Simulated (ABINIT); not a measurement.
# LaP (Fm-3m) in ABINIT: single point with PBEsol

Aim: the single point of LaP with PBEsol.

All numbers are computed with ABINIT 10.8.3 (patched build); they aren't measurements. Logs are shortened: lines on timing, memory, paths and dates and some standing lists are left out, and cuts for length are marked. The log counts tension as positive stress, the text compression.

### 1 Starting point

The structure is cubic, space group Fm-3m (No. 225). The conventional cell has a = 6.025 Å, b = 6.025 Å, c = 6.025 Å, α = 90.00°, β = 90.00°, γ = 90.00°. La (site symmetry m-3m) is surrounded by 6 P at 3.01 Å. P (site symmetry m-3m) has 6 La at 3.01 Å as nearest neighbours.

### 2 Single point, PBEsol

run.abi

```
# Pseudopotentials
pp_dirpath "./"
pseudos "La.upf, P.upf"

# Structure
acell 3*1.0
rprim
     0.0000000000     5.6927999504     5.6927999504
     5.6927999504     0.0000000000     5.6927999504
     5.6927999504     5.6927999504     0.0000000000
ntypat 2
znucl 57 15
natom 2
typat 1 2
xred
     0.0000000000     0.0000000000     0.0000000000
     0.5000000000     0.5000000000     0.5000000000

# Plane-wave basis
ecut 50.0

# k points
kptopt 1
ngkpt 6 6 6
nshiftk 1
shiftk 0.0 0.0 0.0

# Exchange and correlation
ixc -116133

# Bands and occupations
nband 15
occopt 3
tsmear 0.05 eV

# SCF cycle
nstep 100
tolvrs 1.0e-10

# Output
iomode 3
prtwf 0
prtden 0
prteig 0
prtebands 0
enunit 2
prtvol 2
```

Potentials or basis: PseudoDojo NC SR PBEsol v0.4.1 standard.

Command:

```bash
$ mpirun --bind-to none -np 4 abinit run.abi > log 2>&1
```

run.abo:

```text
.Version 10.8.3 of ABINIT
 Symmetries : space group Fm -3 m (#225); Bravais cF (face-center cubic)
================================================================================
 Values of the parameters that define the memory need of the present run
     intxc =       0    ionmov =       0      iscf =       7    lmnmax =       8
     lnmax =       8     mgfft =      54  mpssoang =       4    mqgrid =    3001
     natom =       2  nloc_mem =       1    nspden =       1   nspinor =       1
    nsppol =       1      nsym =      48    n1xccc =    2501    ntypat =       2
    occopt =       3   xclevel =       2
       mpw =        6253          nfft =      157464          nkpt =          16
================================================================================
================================================================================

--------------------------------------------------------------------------------
------------- Echo of variables that govern the present computation ------------
--------------------------------------------------------------------------------
 -outvars: echo values of preprocessed input variables --------
            acell      1.0000000000E+00  1.0000000000E+00  1.0000000000E+00 Bohr
              amu      1.38905500E+02  3.09737620E+01
             ecut      5.00000000E+01 Hartree
           enunit           2
              ixc     -116133
         kptrlatt        6    0    0      0    6    0      0    0    6
          kptrlen      4.83050094E+01
            natom           2
            nband          15
            ngfft          54      54      54
             nkpt          16
            nstep         100
             nsym          48
           ntypat           2
           occopt           3
           prtden           0
        prtebands           0
           prteig           0
           prtvol           2
            prtwf           0
            rprim      0.0000000000E+00  5.6927999504E+00  5.6927999504E+00
                       5.6927999504E+00  0.0000000000E+00  5.6927999504E+00
                       5.6927999504E+00  5.6927999504E+00  0.0000000000E+00
          spgroup         225
           tolvrs      1.00000000E-10
           tsmear      1.83746611E-03 Hartree
            typat      1  2
           xangst      0.0000000000E+00  0.0000000000E+00  0.0000000000E+00
                       3.0124999979E+00  3.0124999979E+00  3.0124999979E+00
            xcart      0.0000000000E+00  0.0000000000E+00  0.0000000000E+00
                       5.6927999504E+00  5.6927999504E+00  5.6927999504E+00
             xred      0.0000000000E+00  0.0000000000E+00  0.0000000000E+00
                       5.0000000000E-01  5.0000000000E-01  5.0000000000E-01
            znucl       57.00000   15.00000

[... 296 lines left out ...]
 -25.42636   -9.14059   -8.95987   -8.95987   -2.51003    5.31484    5.72660    5.72660
   8.05755    8.38325    8.38327    9.20537    9.20633    9.20789    9.83830
 kpt#   3, nband= 15, wtk=  0.03704, kpt=  0.3333  0.0000  0.0000 (reduced coord)
 -25.40183   -9.48719   -8.98586   -8.98586   -1.76827    3.84768    4.91869    4.91869
   8.39681    8.91631    8.91647    9.31590    9.31688    9.41775   10.09409
 kpt#   4, nband= 15, wtk=  0.01852, kpt=  0.5000  0.0000  0.0000 (reduced coord)
 -25.38949   -9.64465   -8.99871   -8.99871   -1.36027    3.20589    4.61874    4.61874
   8.75398    9.05592    9.05599    9.33700    9.33974    9.45198    9.88053
 kpt#   5, nband= 15, wtk=  0.02778, kpt=  0.1667  0.1667  0.0000 (reduced coord)
 -25.42237   -9.12607   -8.99758   -8.99758   -2.46925    4.76625    6.11705    6.11705
   7.31644    8.77581    8.77631    9.01989    9.20002    9.21458    9.64128
 kpt#   6, nband= 15, wtk=  0.11111, kpt=  0.3333  0.1667  0.0000 (reduced coord)
 -25.40210   -9.36924   -9.03577   -9.03220   -2.05295    4.14232    5.33439    5.56925
[... 16 lines left out ...]
 kpt#  12, nband= 15, wtk=  0.05556, kpt= -0.3333  0.3333  0.0000 (reduced coord)
 -25.37790   -9.39852   -9.31129   -9.06250   -1.91213    4.20960    5.06740    5.26327
   8.25725    8.98731    9.05959    9.25367    9.34400    9.43463    9.70469
 kpt#  13, nband= 15, wtk=  0.01389, kpt=  0.5000  0.5000  0.0000 (reduced coord)
 -25.37435   -9.45436   -9.14736   -9.14736   -2.48166    5.39524    6.13917    6.18312
   6.18312    9.20858    9.23027    9.30971    9.32401    9.43947   10.12693
 kpt#  14, nband= 15, wtk=  0.11111, kpt=  0.5000  0.3333  0.1667 (reduced coord)
 -25.38599   -9.42956   -9.17031   -9.06068   -1.95650    4.18794    5.06591    5.41997
   7.84172    9.06577    9.15012    9.21062    9.31419    9.42197    9.48378
 kpt#  15, nband= 15, wtk=  0.11111, kpt= -0.3333  0.3333  0.1667 (reduced coord)
 -25.37790   -9.44032   -9.23045   -9.10190   -1.91082    4.22359    5.12677    5.16201
   8.52883    8.62096    9.19432    9.25794    9.32232    9.45390    9.56620
 kpt#  16, nband= 15, wtk=  0.05556, kpt= -0.3333  0.5000  0.1667 (reduced coord)
 -25.37411   -9.37994   -9.22651   -9.18978   -2.18396    4.95170    5.31196    5.40074
   7.68858    8.97370    9.23857    9.29262    9.30973    9.41689    9.48241
 Total charge density [el/Bohr^3]
)     Maximum=    2.6853E-01  at reduced coord.    0.9259    0.9444    0.9444
)Next maximum=    2.6853E-01  at reduced coord.    0.1852    0.9444    0.9444
)     Minimum=    9.7205E-04  at reduced coord.    0.5000    0.5000    0.5000
)Next minimum=    2.4561E-03  at reduced coord.    0.0000    0.0000    0.0000
   Integrated=    1.6000E+01

--- !EnergyTerms
iteration_state     : {dtset: 1, }
comment             : Components of total free energy in Hartree
kinetic             :  1.09939267569787E+01
hartree             :  4.18802441202142E+00
xc                  : -1.03825458402715E+01
Ewald energy        : -3.46604696735556E+01
psp_core            :  1.57828024821540E+00
local_psp           : -1.86699578834143E+01
non_local_psp       :  4.80485612288597E+00
internal            : -4.21478858571399E+01
'-kT*entropy'       : -1.04010051692923E-04
total_energy        : -4.21479898671916E+01
total_energy_eV     : -1.14690523176784E+03
band_energy         : -2.95056223306534E+00
...

 Cartesian components of stress tensor (hartree/bohr^3)
  sigma(1 1)=  5.92768561E-05  sigma(3 2)=  0.00000000E+00
  sigma(2 2)=  5.92768561E-05  sigma(3 1)=  0.00000000E+00
  sigma(3 3)=  5.92768561E-05  sigma(2 1)=  0.00000000E+00

-Cartesian components of stress tensor (GPa)         [Pressure= -1.7440E+00 GPa]
- sigma(1 1)=  1.74398532E+00  sigma(3 2)=  0.00000000E+00
- sigma(2 2)=  1.74398532E+00  sigma(3 1)=  0.00000000E+00
- sigma(3 3)=  1.74398532E+00  sigma(2 1)=  0.00000000E+00

== END DATASET(S) ==============================================================
================================================================================

 -outvars: echo values of variables after computation  --------
            acell      1.0000000000E+00  1.0000000000E+00  1.0000000000E+00 Bohr
           etotal     -4.2147989867E+01
            fcart     -0.0000000000E+00 -0.0000000000E+00 -0.0000000000E+00
                      -0.0000000000E+00 -0.0000000000E+00 -0.0000000000E+00
            rprim      0.0000000000E+00  5.6927999504E+00  5.6927999504E+00
                       5.6927999504E+00  0.0000000000E+00  5.6927999504E+00
                       5.6927999504E+00  5.6927999504E+00  0.0000000000E+00
           strten      5.9276856138E-05  5.9276856138E-05  5.9276856138E-05
                       0.0000000000E+00  0.0000000000E+00  0.0000000000E+00
           xangst      0.0000000000E+00  0.0000000000E+00  0.0000000000E+00
                       3.0124999979E+00  3.0124999979E+00  3.0124999979E+00
             xred      0.0000000000E+00  0.0000000000E+00  0.0000000000E+00
                       5.0000000000E-01  5.0000000000E-01  5.0000000000E-01
 Calculation completed.
```

Run time: 73 s. Hardware: 4 MPI ranks of Arm Neoverse N1, shared host; peak memory 0.44 GiB.

What came out:

```
Free energy                                           : -1146.9052 eV
Pressure                                              : -1.7 GPa
Band gap on the k mesh                                : none (metal or under the smearing width)
Valence electrons inside the program's atomic spheres : La 6.03; P 2.74
```

Levels at points of the mesh, in eV from the Fermi level:
```
           k point  band 4  band 5  band 6  band 7  band 8  band 9  band 10  band 11  band 12  band 13
(0.00, 0.00, 0.00)  -15.26   -9.19    0.08    0.08    0.08    1.72     1.72     1.72     2.60     2.60
(0.50, 0.00, 0.00)  -15.31   -7.68   -3.11   -1.70   -1.70    2.44     2.74     2.74     3.02     3.02
(0.50, 0.50, 0.00)  -15.46   -8.80   -0.92   -0.18   -0.13   -0.13     2.89     2.92     2.99     3.01
```
